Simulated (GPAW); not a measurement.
Runs of GPAW 26.7.0 on HfTe2. The structure is trigonal, space group P-3m1 (No. 164). The conventional cell has a = 3.992 Å, b = 3.992 Å, c = 7.032 Å, α = 90.00°, β = 90.00°, γ = 120.00°. Hf (site symmetry -3m) is surrounded by 6 Te at 2.89 Å. Te (site symmetry 3m) has 3 Hf at 2.89 Å as nearest neighbours. The cell is a database's computed one.

```csv
task,level,potentials or basis,cell,smearing,optimizer,fmax,max steps,target pressure,convergence,gap on the mesh (eV),pressure (GPa),largest force (eV/Å)
relaxation of cell and atoms,revPBE+D3(BJ),"the program's PAW data sets (release 1.2.1) made for this functional, pw",relaxed to 2 GPa,fermi-dirac 0.05 eV,LBFGS,0.02 eV/Å,100,2 GPa,density=1e-05 forces=0.0001,none,2.0,-
relaxation of cell and atoms,BLYP+D4,"PAW data sets generated in the run's folder for this functional, pw",relaxed,fermi-dirac 0.05 eV,FIRE,0.02 eV/Å,40,-,density=1e-05 forces=0.0001,none,0.0,-
band structure,RPBE,"the program's PAW data sets (release 1.2.1) made for this functional, pw",as given,gaussian 0.01 eV,-,-,-,-,-,-,2.3,0.31
single point,PBEsol,"PAW data sets generated in the run's folder for this functional, pw",as given,gaussian 0.1 eV,-,-,-,-,-,none,(a),0.03
```

Alike in all rows: no spin polarisation; k mesh 8 × 8 × 4; cutoff (eV) 600.

**Question.** Fill in the values left out.

**Answer.** (a) -2.2.

Caveats: the real-space grid changes only in steps as the cell moves (some runs); this functional lacks dispersion, which binds the layers, so the pressure and a relaxed spacing across them are unreliable (some runs); spin-orbit coupling is left out, which moves the levels of the heavy elements (some runs).

A k mesh can miss the band edges, and the runs leave out spin-orbit coupling on Hf, Te.

A gap of «none» marks a metal or a gap under the smearing width.

Runs at the PBE level aren't shown here.

Wall-clock times with 3 atoms in the input: PBEsol single point, 50 s; RPBE band structure, 2 min; revPBE+D3(BJ) cell relaxation, 8.6 min; BLYP+D4 cell relaxation, 28 min. They ran on one thread of Arm Neoverse V1 or Intel Xeon Platinum 8175M (Skylake/Cascade Lake). This isn't a like-for-like benchmark. The hosts were shared, so the times are rough.
